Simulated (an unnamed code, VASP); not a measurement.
**BP: VASP beside the unnamed code**

```
B P
1.0
     3.17930    0.00000    0.00000
    -1.58965    2.75335    0.00000
     0.00000    0.00000    5.27444
B P
2 2
Direct
  0.66667 0.33333 0.50045
  0.33333 0.66667 0.00045
  0.66667 0.33333 0.87455
  0.33333 0.66667 0.37455
```

Measurements of this composition are mostly on another form, of space group No. 216.

Alike in both runs: functional PBEsol; k mesh 12 × 12 × 6; occupations gaussian, width 0.02 eV; no spin polarisation.

The unnamed code relaxed the structure, and its values are those at the end. VASP's run is a single point on that final structure, the one shown.

|  | VASP | unnamed code |
| --- | --- | --- |
| version | VASP 6.6.1 | unnamed code |
| potentials or method | VASP PAW PBE potentials, release 64 (B, P) | scalar-relativistic, plane waves, PAW |
| plane-wave cutoff (eV) | 520 | 420 |
| valence electrons in the cell | 16 | 16 |

The unnamed code gave:

- gap on the k mesh at the Fermi level (eV): 0.83
- least direct gap on the mesh (eV): 2.69
- pressure (GPa): 0.0

What did VASP give for the same quantities?

gap on the k mesh at the Fermi level (eV): 0.82; least direct gap on the mesh (eV): 2.68; pressure (GPa): 0.1.

Caveats: the PAW data sets were made with another functional, which shifts forces and pressure a little (VASP). PBEsol gaps usually lie below the measured ones, often by a third to a half. A k mesh can miss the band edges.

Time and hardware:

- unnamed code: 27 s of wall time on 1 thread of an Arm Neoverse V2, started by `dft run input.yaml --threads 1 --pin off --max-ram 2560MiB --backend cpu --events-out ev --progress --plain --runs-dir out`.

Each time is that of a single run on a host shared with other jobs, which can slow it. The unnamed code's time covers its whole relaxation, of 7 steps. The unnamed code was a development build. These times show the scale of the cost.
